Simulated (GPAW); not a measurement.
The system is Al2O3.

```xyz
5
Lattice="1.5008 0.8665 5.7667 -1.5008 0.8665 5.7667 0.0000 -1.7330 5.7667" Properties=species:S:1:pos:R:3 pbc="T T T"
Al    0.0000    0.0000    5.3066
Al    0.0000    0.0000   13.9623
O     0.0000    0.0000    3.3475
O     0.0000    0.0000    7.2293
O     0.0000    0.0000   16.8128
```

Measurements of this composition are mostly on another form, of space group No. 167.

Base run:

```yaml
Program: GPAW 26.7.0
Functional: LDA
Potentials_or_basis: the program's PAW data sets (release 1.2.1) made for this functional
Cutoff: 600 eV
Basis: pw
k_mesh: 8 × 8 × 8
Occupations: fermi-dirac, width 0.05 eV
Spin: no spin polarisation
```

Its results: band gap on the k mesh 4.23 eV, direct; pressure -7.7 GPa; largest force 0.027 eV/Å.

The run is repeated on the same cell with these changes: cutoff from 600 eV to 800 eV; k mesh from 8 × 8 × 8 to 7 × 7 × 7. What comes out?

Band gap on the k mesh 4.23 eV, direct; pressure -1.3 GPa; largest force 0.027 eV/Å.

Caveats: the cutoff is short for stress and forces, so pressures can be off by a GPa or more (some runs).

Not every run made on this cell is shown here.

Wall time of the runs with 5 atoms in the input: LDA single point, 1.8 min on one thread of Arm Neoverse V2; LDA band structure, 3.8 min on one thread of Arm Neoverse V1. The times give a sense of scale, and aren't a controlled comparison. The hosts were shared with other jobs.
